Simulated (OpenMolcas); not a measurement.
# C2H2Cl2 (cis-1,2-Dichloroethene) at SVWN/cc-pVTZ (RICD fitting)

Wanted: the energy of C2H2Cl2 (cis-1,2-Dichloroethene). 

The results are computed with OpenMolcas 26.06.

4 further runs of the same task are left out: 4 set aside as unsound or not needed.

**Experimental background.**

NIST CCCBDB quotes, for the gas: dipole moment 1.9 D.

How close the calculation comes is told below.

## Step 1: Starting point

C2H2Cl2: 6 atoms, total charge 0, spin state singlet. As SMILES, `Cl/C=C\Cl`. Geometry: relaxed at PBE0-D4/def2-TZVP.

Bond lengths: Cl1–C2 1.705 Å, C2–C3 1.324 Å, C3–Cl4 1.705 Å, C2–H5 1.082 Å, C3–H6 1.082 Å. Angles: Cl1–C2–C3 124.9°, C2–C3–Cl4 124.9°, Cl1–C2–H5 114.8°, C3–C2–H5 120.4°, C2–C3–H6 120.4°, Cl4–C3–H6 114.8°.

## Step 2: A single-point energy at SVWN/cc-pVTZ (RICD fitting)

The input, job.input:

```
* C2H2Cl2 Kohn-Sham DFT
>>> EXPORT MOLCAS_PRINT=2

&GATEWAY
  BasLib=$CurrDir
  Coord
  6
  bohr
  Cl     1.35185338    -3.54251839    -0.84689966
  C      1.21275064    -0.42220261    -0.05465088
  C     -0.89875374     0.89886713     0.19042770
  Cl    -3.86774025    -0.27686377    -0.24107236
  H      3.02894752     0.46508050     0.25239182
  H     -0.82705754     2.87763715     0.69980338
  Basis=cc-pVTZ
  Group=NoSym
  RICD

&SEWARD

&SCF
  KSDFT=SVWN
  Thresholds=1e-07 0.0001 0.0001 0.001
  PrOrbitals=1 1
```

The basis set cc-pVTZ is read from a file made from the Basis Set Exchange's data (not shown).

Launch:

```bash
$ export MOLCAS_MEM=1860
$ pymolcas job.input > job.log
```

Output:

```text
--- Start Module: gateway ---

                                              &GATEWAY

                       available to each process: 1.9 GB of memory, 1 thread

 Basis Set     1 Label: CL.CC-PVTZ
 Basis set is read from library:.
 basistype.tbl is not found

 Basis Set     2 Label: C.CC-PVTZ
 Basis set is read from library:.
 basistype.tbl is not found

 Basis Set     3 Label: CL.CC-PVTZ
 Basis set is read from library:.
 basistype.tbl is not found

 Basis Set     4 Label: H.CC-PVTZ
 Basis set is read from library:.
 basistype.tbl is not found

++    Symmetry information:
      ---------------------

                    Character Table for C1

                             E
                    a        1  x, y, xy, Rz, z, xz, Ry, yz, Rx, I
--

++    Basis set information:
      ----------------------

      Basis set label: CL.CC-PVTZ.........

      Electronic valence basis set:
      ------------------
      Associated Effective Charge  17.000000 au
      Associated Actual Charge     17.000000 au
      Nuclear Model: Point charge

      Shell  nPrim  nBasis  Cartesian Spherical Contaminant
         s      15       5        X
         p       9       4        X
         d       2       2                 X
         f       1       1                 X

      Basis set label: C.CC-PVTZ.........

      Electronic valence basis set:
      ------------------
      Associated Effective Charge   6.000000 au
      Associated Actual Charge      6.000000 au
      Nuclear Model: Point charge

      Shell  nPrim  nBasis  Cartesian Spherical Contaminant
         s      10       4        X
         p       5       3        X
         d       2       2                 X
         f       1       1                 X

      Basis set label: CL.CC-PVTZ.........

      Electronic valence basis set:
      ------------------
      Associated Effective Charge  17.000000 au
      Associated Actual Charge     17.000000 au
      Nuclear Model: Point charge

      Shell  nPrim  nBasis  Cartesian Spherical Contaminant
         s      15       5        X
         p       9       4        X
         d       2       2                 X
         f       1       1                 X

      Basis set label: H.CC-PVTZ.........

      Electronic valence basis set:
      ------------------
      Associated Effective Charge   1.000000 au
      Associated Actual Charge      1.000000 au
      Nuclear Model: Point charge

      Shell  nPrim  nBasis  Cartesian Spherical Contaminant
         s       5       3        X
         p       2       2        X
         d       1       1                 X
--

++    Molecular structure info:
      -------------------------

                    ************************************************
                    **** Cartesian Coordinates / bohr, angstrom ****
                    ************************************************

     Center  Label                x              y              z                     x              y              z
        1      CL1              1.351853      -3.542518      -0.846900              0.715370      -1.874620      -0.448160
        2      C2               1.212751      -0.422203      -0.054651              0.641760      -0.223420      -0.028920
        3      C3              -0.898754       0.898867       0.190428             -0.475600       0.475660       0.100770
        4      CL4             -3.867740      -0.276864      -0.241072             -2.046720      -0.146510      -0.127570
        5      H5               3.028948       0.465081       0.252392              1.602850       0.246110       0.133560
        6      H6              -0.827058       2.877637       0.699803             -0.437660       1.522780       0.370320

                    ***************************************
                    *    InterNuclear Distances / bohr    *
                    ***************************************

               1 CL1           2 C2            3 C3            4 CL4           5 H5            6 H6
    1 CL1      0.000000
    2 C2       3.222325        0.000000
    3 C3       5.085979        2.502746        0.000000
    4 CL4      6.186735        5.085987        3.222331        0.000000
    5 H5       4.481287        2.044534        3.952069        6.954013        0.000000
    6 H6       6.954016        3.952083        2.044538        4.481280        4.570490        0.000000

                    *******************************************
                    *    InterNuclear Distances / angstrom    *
                    *******************************************

               1 CL1           2 C2            3 C3            4 CL4           5 H5            6 H6
    1 CL1      0.000000
    2 C2       1.705181        0.000000
    3 C3       2.691384        1.324396        0.000000
    4 CL4      3.273879        2.691388        1.705184        0.000000
    5 H5       2.371395        1.081921        2.091345        3.679905        0.000000
    6 H6       3.679907        2.091352        1.081923        2.371391        2.418599        0.000000

                    **************************************
                    *    Valence Bond Angles / degree    *
                    **************************************
                          Atom centers                 Phi
                      3 C3       2 C2       5 H5       120.38
                      2 C2       3 C3       6 H6       120.38

           ***************************************************************
           *              Valence Dihedral Angles / degree               *
           ***************************************************************
                    Atom centers                       Phi1     Phi2     Theta
           5 H5       2 C2       3 C3       6 H6        120.38   120.38     0.00
--

            Nuclear Potential Energy            186.11640509 au

--- Stop Module: gateway /rc=_RC_ALL_IS_WELL_ ---

--- Start Module: seward ---

                                              &SEWARD

                       available to each process: 1.9 GB of memory, 1 thread

               SEWARD will generate:
                  Multipole Moment integrals up to order  2
                  Kinetic Energy integrals
                  Nuclear Attraction integrals (point charge)
                  One-Electron Hamiltonian integrals
                  Velocity integrals
                  Orbital angular momentum around ( -0.8545  -1.2972  -0.3695 )
                  Velocity quadrupole around ( -0.8545  -1.2972  -0.3695 )
                  RI decomposed two-electron repulsion integrals stored Cholesky style
                   - acCD auxiliary basis
                   - CD Threshold:   1.00E-04

                   Integrals are discarded if absolute value <: 1.00E-14
                   Integral cutoff threshold is set to       <: 1.00E-16

            Nuclear Potential Energy            186.11640509 au

      Basis set specifications :
      Symmetry species         a
      Basis functions          156

--- Stop Module: seward /rc=_RC_ALL_IS_WELL_ ---
--- Module seward spent 2 seconds ---

--- Start Module: scf ---

                                                &SCF

                       available to each process: 1.9 GB of memory, 1 thread

++    Input section:
      --------------

      Header of the integral files:

      Cartesian coordinates in angstrom:
      -----------------------------------------------------
      No.  Label        X            Y            Z
      -----------------------------------------------------
       1   CL1        0.71537000  -1.87462000  -0.44816000
       2   C2         0.64176000  -0.22342000  -0.02892000
       3   C3        -0.47560000   0.47566000   0.10077000
       4   CL4       -2.04672000  -0.14651000  -0.12757000
       5   H5         1.60285000   0.24611000   0.13356000
       6   H6        -0.43766000   1.52278000   0.37032000
      -----------------------------------------------------
      Nuclear repulsion energy =  186.11640509
--

++    Orbital specifications:
      -----------------------

      Symmetry species               1
                                     a
      Frozen orbitals                0
      Occupied orbitals             24
      Secondary orbitals           132
      Deleted orbitals               0
      Total number of orbitals     156
      Number of basis functions    156
--

      Molecular charge                           0.000

      Numerical integration parameters
      --------------------------------
      Radial quadrature type:                         MHL
      Size of radial grid:                            75
      Lebedev angular grid:                           29
      Angular grid pruned with the crowding factor:  3.00E+00
                                 and fading factor:  6.00E+00
      Screening threshold for integral computation:   1.00E-11
      Radial quadrature accuracy:                     1.00E-25
      Maximum batch size:                             128
      AO values are stored on disk
      The same grid will be used for all iterations.

      DFT functional specifications
      -----------------------------
      Using Libxc version: 6.2.2
      Please cite the following reference:
      S. Lehtola, C. Steigemann, M. J.T. Oliveira, and M. A.L. Marques.,  SoftwareX 7, 1–5 (2018) doi:10.1016/j.softx.2017.11.002

      * Slater exchange
        - P. A. M. Dirac.,  Math. Proc. Cambridge Philos. Soc. 26, 376 (1930) doi:10.1017/S0305004100016108
        - F. Bloch.,  Z. Phys. 57, 545 (1929) doi:10.1007/BF01340281
      * Vosko, Wilk & Nusair (VWN5_RPA)

++    Optimization specifications:
      ----------------------------

      SCF Algorithm: LK-RI/DF
      LK screening threshold:                     4.50E-02
      Local-Exchange (LK) algorithm.
       - the density matrix is decomposed
      D(i)-D(i-1) density differences are used
      Number of density matrices in core                 5
      Maximum number of NDDO SCF iterations            400
      Maximum number of HF SCF iterations              400
      Threshold for SCF energy change             1.00E-07
      Threshold for density matrix                1.00E-04
      Threshold for Fock matrix                   1.00E-04
      Threshold for linear dependence             1.00E-09
      Threshold at which DIIS is turned on        1.50E-01
      Maximum depth in the DIIS procedure                5
      Maximum depth in the BFGS Hessian update          30
      Threshold at which QNR/C2DIIS is turned on  7.50E-02
      Threshold for Norm(delta) (QNR/C2DIIS)      1.00E-03
      All orbitals punched on: SCFORB
--

      Input vectors read from INPORB
      Orbital file label: *Guess orbitals

++ Convergence information
                                   SVWN       iterations: Energy and convergence statistics

Iter     Tot. SVWN       One-elec.       Two-elec.     Energy      Max Dij or  Max Fij      DNorm      TNorm      AccCon     Time
         Energy          Energy          Energy        Change      Delta Norm                                                in Sec.
   1  -994.826664599 -1804.960745011   624.017675326   0.00E+00    3.95E-01*   2.70E-01*    9.97E+00   2.73E+02   None         0.
   2  -994.640682060 -1814.707423473   633.950336327   1.86E-01*   2.63E-01*   9.28E-02*    4.85E+00   2.77E+02   EDIIS        0.
   3  -995.109207271 -1810.631276474   629.405664117  -4.69E-01*   3.60E-01*   4.15E-02*    2.02E+00   2.74E+02   EDIIS        0.
   4  -995.023161626 -1807.404413944   626.264847232   8.60E-02*   6.38E-02*   2.71E-02*    1.82E+00   2.75E+02   EDIIS        0.
   5  -995.139010617 -1808.806721218   627.551305516  -1.16E-01*   9.87E-03*   7.49E-03*    4.53E-01   2.74E+02   c2DIIS       0.
   6  -995.144195291 -1809.499283089   628.238682713  -5.18E-03*   1.20E-02*   1.91E-03*    9.36E-02   2.74E+02   QNRc2DIIS    0.
   7  -995.144178256 -1809.172699243   627.912115901   1.70E-05*   6.63E-03*   2.01E-03*    8.71E-02   2.74E+02   QNRc2DIIS    0.
   8  -995.144281653 -1809.315833319   628.055146580  -1.03E-04*   1.48E-03*   7.82E-04*    4.73E-02   2.74E+02   QNRc2DIIS    0.
   9  -995.144287882 -1809.332286554   628.071593586  -6.23E-06*   1.67E-04    4.12E-05     8.18E-03   2.74E+02   QNRc2DIIS    0.
  10  -995.144287941 -1809.333643180   628.072950153  -5.89E-08    3.20E-05    8.63E-06     1.37E-03   2.74E+02   QNRc2DIIS    0.

       Convergence after  10 Iterations
--

 *****************************************************************************************************************************
 *                                             SCF/KS-DFT Program, Final results                                             *
 *                                                       Final Results                                                       *
 *****************************************************************************************************************************

::    Total KS-DFT energy                            -995.1442879408
      One-electron energy                           -1809.3336431795
      Two-electron energy                             628.0729501529
      Nuclear repulsion energy                        186.1164050858
      Kinetic energy (interpolated)                   992.9499622466
      Virial theorem                                    1.0022099056
      Total spin, S(S+1)                                0.0000000000
      Total spin, S                                     0.0000000000
      Max non-diagonal density matrix element           0.0000190446
      Max non-diagonal Fock matrix element              0.0000040491

      All orbitals with orbital energies smaller than  E(LUMO)+0.5 are printed

++    Molecular orbitals:
      -------------------

      Title: RKS-DFT orbitals

      Molecular orbitals for symmetry species 1: a

          Orbital            1         2         3         4         5         6         7         8         9        10
          Energy         -100.3778 -100.3778   -9.8751   -9.8743   -9.1834   -9.1834   -7.0445   -7.0445   -7.0342   -7.0342
          Occ. No.          2.0000    2.0000    2.0000    2.0000    2.0000    2.0000    2.0000    2.0000    2.0000    2.0000

          Orbital           11        12        13        14        15        16        17        18        19        20
          Energy           -7.0330   -7.0330   -0.8534   -0.8124   -0.6938   -0.5454   -0.4906   -0.4532   -0.3950   -0.3853
          Occ. No.          2.0000    2.0000    2.0000    2.0000    2.0000    2.0000    2.0000    2.0000    2.0000    2.0000

          Orbital           21        22        23        24        25        26        27        28        29        30
          Energy           -0.3350   -0.3111   -0.3010   -0.2518   -0.0783   -0.0461    0.0006    0.0031    0.0800    0.1519
          Occ. No.          2.0000    2.0000    2.0000    2.0000    0.0000    0.0000    0.0000    0.0000    0.0000    0.0000

          Orbital           31        32        33        34        35        36        37        38        39        40
          Energy            0.1697    0.2122    0.2209    0.2228    0.2324    0.2516    0.2725    0.2799    0.2854    0.2947
          Occ. No.          0.0000    0.0000    0.0000    0.0000    0.0000    0.0000    0.0000    0.0000    0.0000    0.0000

          Orbital           41        42        43        44        45        46        47        48
          Energy            0.3075    0.3117    0.3366    0.3634    0.3744    0.4001    0.4074    0.4135
          Occ. No.          0.0000    0.0000    0.0000    0.0000    0.0000    0.0000    0.0000    0.0000

--

++    Molecular charges:
      ------------------

      Mulliken charges per centre and basis function type
      ---------------------------------------------------

                CL1     C2      C3      CL4     H5      H6
      1s       5.9226  3.2173  3.2173  5.9226  0.7975  0.7975
      2px      3.9379  0.9828  0.7664  3.3310  0.0101  0.0096
      2pz      3.8370  1.0256  1.0364  3.8675  0.0146  0.0146
      2py      3.2601  0.7767  0.9822  3.8366  0.0146  0.0151
      3d2+     0.0198  0.0383  0.0456  0.0166  0.0007  0.0005
      3d1+     0.0011  0.0127  0.0329  0.0190  0.0008  0.0001
      3d0      0.0085  0.0103  0.0077  0.0074  0.0002  0.0003
      3d1-     0.0213  0.0264  0.0083  0.0029  0.0002  0.0008
      3d2-     0.0122  0.0354  0.0287  0.0171  0.0009  0.0010
      4f3+     0.0011  0.0024  0.0024  0.0013  0.0000  0.0000
      4f2+     0.0011  0.0010  0.0007  0.0006  0.0000  0.0000
      4f1+     0.0001  0.0005  0.0010  0.0009  0.0000  0.0000
      4f0      0.0006  0.0014  0.0015  0.0006  0.0000  0.0000
      4f1-     0.0011  0.0012  0.0006  0.0002  0.0000  0.0000
      4f2-     0.0002  0.0009  0.0011  0.0005  0.0000  0.0000
      4f3-     0.0015  0.0013  0.0015  0.0015  0.0000  0.0000
      Total   17.0262  6.1343  6.1343 17.0262  0.8395  0.8395

      N-E     -0.0262 -0.1343 -0.1343 -0.0262  0.1605  0.1605

      Total electronic charge=   48.000000

      Total            charge=   -0.000000
--

++    Molecular properties:
      ---------------------

      Charge (e):
                      =   -0.0000
      Dipole Moment (debye):
      Origin of the operator (angstrom)=   -0.4522   -0.6864   -0.1955
                   X=  9.3308E-01               Y=  1.4164E+00               Z=  4.0348E-01           Total=  1.7435E+00
      Quadrupole Moment (debye*angstrom):
      Origin of the operator (angstrom)=   -0.4522   -0.6864   -0.1955
                  XX= -3.5799E+01              XY=  1.9856E+00              XZ=  6.2644E-01              YY= -3.4162E+01
                  YZ=  1.1940E+00              ZZ= -3.8154E+01
      In traceless form (debye*angstrom)
                  XX=  3.5895E-01              XY=  2.9784E+00              XZ=  9.3965E-01              YY=  2.8146E+00
                  YZ=  1.7910E+00              ZZ= -3.1736E+00
--

--- Stop Module: scf /rc=_RC_ALL_IS_WELL_ ---
--- Module scf spent 5 seconds ---

.##################.
.# Happy landing! #.
.##################.

    Timing: Wall=8.53 User=7.62 System=0.86
```

Run time: 8.7 s. Hardware: 1 thread of Arm Neoverse V2, shared host; peak memory 0.19 GiB.

## Step 3: Results

Level: SVWN/cc-pVTZ (RICD fitting).

```
     quantity          value
 total energy  -995.14429 Eh
dipole moment         1.74 D
  HOMO energy       -6.85 eV
  LUMO energy       -2.13 eV
HOMO–LUMO gap        4.72 eV
```

What this shows: Experiment gives 1.90 D for the dipole moment (NIST CCCBDB), so the computed value is 0.16 D (8 %) too low.
